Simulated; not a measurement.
# MgBr2 (P-3m1): notebook

One crystal, MgBr2, is run at these levels: PBE, LDA; tasks: single point.

Everything below comes from runs of the program. Logs are shortened: lines on timing, memory, paths and dates and some standing lists are left out, and cuts for length are marked.

**1. The structure**

The structure is trigonal, space group P-3m1 (No. 164). Conventional cell: a = 3.810 Å, b = 3.810 Å, c = 6.260 Å, α = 90.00°, β = 90.00°, γ = 120.00°. Around Br (site symmetry 3m) lie 3 Mg at 2.70 Å. Mg (site symmetry -3m) has 6 Br at 2.70 Å as nearest neighbours.

**2. Single point, PBE**

input.yaml

```yaml
crystal:
  lattice:
    - [3.81, 0.0, 0.0]
    - [-1.905, 3.2995567884, 0.0]
    - [0.0, 0.0, 6.26]
  atoms:
    - { symbol: Br, position: [0.6666666667, 0.3333333333, 0.75] }
    - { symbol: Br, position: [0.3333333333, 0.6666666667, 0.25] }
    - { symbol: Mg, position: [0.0, 0.0, 0.0] }
hamiltonian:
  xc: pbe
  pseudopotentials: { kind: paw }
kpoints:
  mp_grid: { grid: [8, 8, 5] }
scf:
  occupations: { method: gaussian, width: 0.05 }
output:
  forces: true
  stress: true
  eigenvalues: true
  write_density: true
  write_potential: true
  elf: true
  volumetric_format: npy
```

Potentials or basis: built-in PAW.

Started as:

```bash
$ dft run input.yaml --threads 2 --pin off --max-ram 5632MiB --backend cpu --events-out ev --progress --plain --runs-dir out
```

Log:

```text
Warning: RAYON_NUM_THREADS=2 ignored (pool sized by the plan → 2); use --threads N
Engine: dft, aarch64-unknown-linux-gnu
Pseudopotentials: kind: paw
Pseudopotential: Br, paw, valence charge 7, recommended cutoff 420 eV (normal), Br.paw
Pseudopotential: Mg, paw, valence charge 10, recommended cutoff 420 eV (normal), Mg.paw
Functional definition: PBE
  parameter kappa = 0.804
  parameter beta = 0.06672455060314922
  exchange = pbe_x(kappa = kappa, mu = beta*pi^2/3)
  correlation = pbe_c(beta = beta)
Crystal: 3 atoms, lattice volume = 78.696 Å³
Basis set: ecut = 420 eV, 1521 PW (Γ), exchange–correlation on 54×54×90 points (8 copies of the dense FFT grid, shifted against one another)
Bands: 16, of which v1, the nominal top of the filled ones, is band 12 counted from 1 (11 counted from 0)
Symmetry: 12 space group operations
Space group: P-3m1 (ITA 164), of the structure as read, at distance tolerance 4.3e-5 Å
k-points: 40 of 320
Non-local potential: Br, projectors of the file, l = 0: 2, l = 1: 2, l = 2: 2
Non-local potential: Mg, projectors of the file, l = 0: 3, l = 1: 2, l = 2: 1
PAW form: soft (Blöchl's): semilocal exchange-correlation on the pseudo side does not see the compensation charge
PAW one-centre angular grid: Br, 110 points (default); XC on 64 Gauss nodes
PAW one-centre angular grid: Mg, 110 points (default); XC on 64 Gauss nodes
Initial density: superposition of atomic densities (neutral atoms: chi_scale 0, normalization atom), corrected by the library's trained network
Initial wavefunctions: pseudopotential atomic-orbital guess
Functional: x = pbe(κ = 0.804, μ = 0.2195149727645171), c = pbe(β = 0.06672455060314922)
SCF iter   1: F=—  HF=-7494.618273 eV  |F-HF|=—  |Δ(HF+E_count)|=         —  Δρ=5.04e-4  dr2=1.27e-4  ethr=1.77e-3  ⟨swp⟩=7.6  Hψ=3765  notcnv=0
preconditioner: auto → Resta (q_TF=auto, 2.238 Å⁻¹)  ε∞=3.0  [insulator: Δε(μ)=4.265 eV  Ē_g=11.801 eV  σ=0.050 eV  W_gap=1.00  n_scr=22 (ndim 8)  ℏωp=16.7 eV  f_vac=0.025  D(μ)=0.00/eV (n_scr^D=0)  ε∞_Penn≈3.0]
SCF iter   2: F=—  HF=-7494.618169 eV  |F-HF|=—  |Δ(HF+E_count)|=   1.05e-4  Δρ=3.27e-4  dr2=6.44e-5  ethr=5.27e-7  ⟨swp⟩=3.1  Hψ=1785  notcnv=0
SCF iter   3: F=—  HF=-7494.618210 eV  |F-HF|=—  |Δ(HF+E_count)|=   4.11e-5  Δρ=9.34e-5  dr2=4.44e-6  ethr=2.68e-7  ⟨swp⟩=2.0  Hψ=944  notcnv=0
SCF iter   4: F=—  HF=-7494.618213 eV  |F-HF|=—  |Δ(HF+E_count)|=   3.37e-6  Δρ=4.71e-5  dr2=1.44e-6  ethr=1.85e-8  ⟨swp⟩=2.0  Hψ=1021  notcnv=0
iter 5 did not close the SCF: its close was put off for the readings that it lacked (scf_convergence_deferred on its scf_iter line)
SCF iter   5: F=-7494.618213 eV  HF=-7494.618213 eV  |F-HF|=5.63e-9  |Δ(HF+E_count)|=   1.01e-7  Δρ=1.00e-5  dr2=4.19e-8  ethr=5.99e-9  ⟨swp⟩=2.0  Hψ=885  notcnv=0
SCF iter   6: F=-7494.618213 eV  HF=-7494.618213 eV  |F-HF|=1.29e-9  |Δ(HF+E_count)|=   1.12e-8  Δρ=3.05e-6  dr2=4.83e-9  ethr=1.74e-10  ⟨swp⟩=7.5  Hψ=4486  notcnv=0
SCF 1 converged in 6 iterations: F = -7494.618213 eV  dr2 = 4.83e-9
SCF converged after 6 iterations
Free energy (F): -7494.618213 eV
Harris-Foulkes:  -7494.618213 eV  (|F-HF|=1.29e-9)
Internal energy: -7494.618213 eV  (E = F + TS)
E sigma→0 (E₀):  -7494.618213 eV
Fermi energy:    5.004290 eV
--- Per-component energies (eV) ---
  E_band       = -398.519159
  E_kinetic    = 343.759000
  E_local      = -2330.529161  (includes V_loc(G=0)·N_el)
  E_nonlocal   = 236.091686
  E_hartree    = 825.031758
  E_xc         = -558.695891
  E_vxc        = -245.479499  (∫ρ·V_xc dr)
  E_paw        = -4786.303326  (= ΣΔE_a)
  E_vpaw       = -52.425064  (= ΣTr[D̂ρ^β])
  E_aug_tail   = -0.000008  (compensation charges beyond the density's cutoff)
  E_ewald      = -1223.972271
  E_smearing   = -0.000000  (= −TS)
  E_closure    = 0.000000  (closes the sum)
  Σ components = -7494.618213   (vs F -7494.618213, Δ=0.00e0)
--- Forces (eV/Å), atoms counted from 1 ---
  atom   1  Br     0.00000000    -0.00000000     0.34413867
  atom   2  Br     0.00000000     0.00000000    -0.34413867
  atom   3  Mg    -0.00000000     0.00000000     0.00000000
  max |Σ_I F_I| component: 9.25e-18 eV/Å
--- Stress (GPa, compression-positive) ---
        1.158053       0.000000       0.000000
       -0.000000       1.158053       0.000000
        0.000000       0.000000       0.076872
  P = ⅓ Tr σ = 0.7977 GPa (7.977 kbar)
--- Band table (eV; the first three rows and the last of 40) ---
  k-point 0: bands = ["-71.5564", "-38.3105", "-38.3105", "-38.3069", "-10.9505", "-10.3089", "-0.6436", "2.4294", "2.4294", "2.8163", "2.8163", "2.8694", "7.1392", "8.8944", "11.8963", "11.8963"]
  k-point 1: bands = ["-71.5564", "-38.3105", "-38.3105", "-38.3069", "-10.9045", "-10.3673", "-0.4284", "2.4137", "2.4589", "2.4589", "2.7850", "2.7850", "7.5763", "8.9195", "11.8143", "11.8143"]
  k-point 2: bands = ["-71.5564", "-38.3105", "-38.3105", "-38.3069", "-10.7972", "-10.4947", "0.0893", "1.5851", "2.5253", "2.5253", "2.7157", "2.7157", "8.3049", "8.9020", "11.7097", "11.7097"]
  k-point 39: bands = ["-71.5563", "-38.3130", "-38.3122", "-38.3064", "-10.1846", "-10.1514", "-0.2182", "0.1012", "0.5365", "0.9871", "2.1976", "2.3297", "9.0557", "10.0462", "10.3407", "12.1090"]
```

Wall time 2 s (2 threads of Arm Neoverse V1, shared host); peak memory 0.34 GiB.

What came out:

| Quantity | Value |
| --- | --- |
| Free energy | -7494.6182 eV |
| Pressure | 0.8 GPa |
| Largest force | 0.344 eV/Å |
| Band gap on the k mesh | 4.27 eV, direct |

Forces in eV/Å, atoms in the order of the input:
```
Br   0.000  0.000  0.344
Br   0.000  0.000 -0.344
Mg   0.000  0.000  0.000
```

Caveat: odd divisions of the mesh miss points on the zone boundary, where band edges often lie, so the gap on the mesh can be too wide; the cell's inner coordinates are idealised or old, which leaves forces on the atoms; this functional lacks dispersion, which binds the layers, so the pressure and a relaxed spacing across them are unreliable. A hybrid or GW would open this gap; PBE tends to underestimate it.

**3. Single point, LDA**

Edit input.yaml of step 2 so:

```diff
@@ -10,3 +10,3 @@
 hamiltonian:
-  xc: pbe
+  xc: lda
   pseudopotentials: { kind: paw }
@@ -20,5 +20 @@
   eigenvalues: true
-  write_density: true
-  write_potential: true
-  elf: true
-  volumetric_format: npy
```

Potentials or basis: built-in PAW.

Started as:

```bash
$ dft run input.yaml --threads 2 --pin off --max-ram 5632MiB --backend cpu --events-out ev --progress --plain --runs-dir out
```

Wall time 1.5 s (2 threads of Arm Neoverse V1, shared host); peak memory 0.33 GiB.

The run converged. Its results:

```
Free energy            : -7293.7979 eV
Pressure               : -2.6 GPa
Largest force          : 0.493 eV/Å
Band gap on the k mesh : 3.93 eV, direct
```

Forces in eV/Å, atoms in the order of the input:
```
Br   0.000  0.000  0.493
Br   0.000  0.000 -0.493
Mg   0.000  0.000  0.000
```

Stress tensor (GPa, compression positive):
```
-2.28  0.00  0.00
 0.00 -2.28  0.00
 0.00  0.00 -3.33
```

Levels at points of the mesh, in eV from the valence-band top:
```
            k point  band 10  band 11  band 12  band 13  band 14  band 15
 (0.00, 0.00, 0.00)    -0.05    -0.05     0.00     3.93     5.77     8.85
(0.00, -0.50, 0.00)    -1.27    -0.92    -0.45     5.21     6.36     6.67
```

Caveat: odd divisions of the mesh miss points on the zone boundary, where band edges often lie, so the gap on the mesh can be too wide; the cell's inner coordinates are idealised or old, which leaves forces on the atoms; the PAW data sets come from PBE, with cores solved anew for the run's functional, which leaves a small shift of forces and pressure. Expect the measured gap to be larger: semilocal functionals such as LDA lack the derivative discontinuity.
